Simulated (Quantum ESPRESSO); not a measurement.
MnSe: Wannier functions under several settings

```
CELL_PARAMETERS angstrom
0.00000 2.73429 2.73429
2.73429 0.00000 2.73429
2.73429 2.73429 0.00000
ATOMIC_POSITIONS crystal
Se 0.50000 0.50000 0.50000
Mn 0.00000 0.00000 0.00000
```

The cell is a database's computed one.

All runs used Quantum ESPRESSO 7.5; potentials GBRV 1.5 PBEsol; k mesh 6 × 6 × 6; given cell; collinear spin, ferromagnetic start; cutoff 612 eV; occupations fermi-dirac, width 0.05 eV.

```csv
level,start,Wannier mesh,spread a function (Å²),RMS miss of the bands (meV)
PBEsol,atomic projections with disentanglement,5 × 5 × 5,1.12,7
PBEsol,"atomic projections with disentanglement, not minimised",5 × 5 × 5,?,?
PBEsol,SCDM with an erfc weight,5 × 5 × 5,2.16,26
```

Question: What stands in the row left open?

Answer: Spread a function 1.47 Å²; RMS miss of the bands 9 meV.

Caveats: a cell with one magnetic atom can't hold antiferromagnetic order, which such compounds often take; the Wannier minimisation didn't converge (some runs).

For the row left open. Caveat: the k mesh is coarse; a cell with one magnetic atom can't hold antiferromagnetic order, which such compounds often take.

Run times: 3 timed runs behind this (inputs of 2 atoms) took 8.3 to 9.6 min of wall time each, on one thread of Intel Xeon Platinum 8259CL (Skylake/Cascade Lake). The hosts were shared with other jobs, which can slow a run.
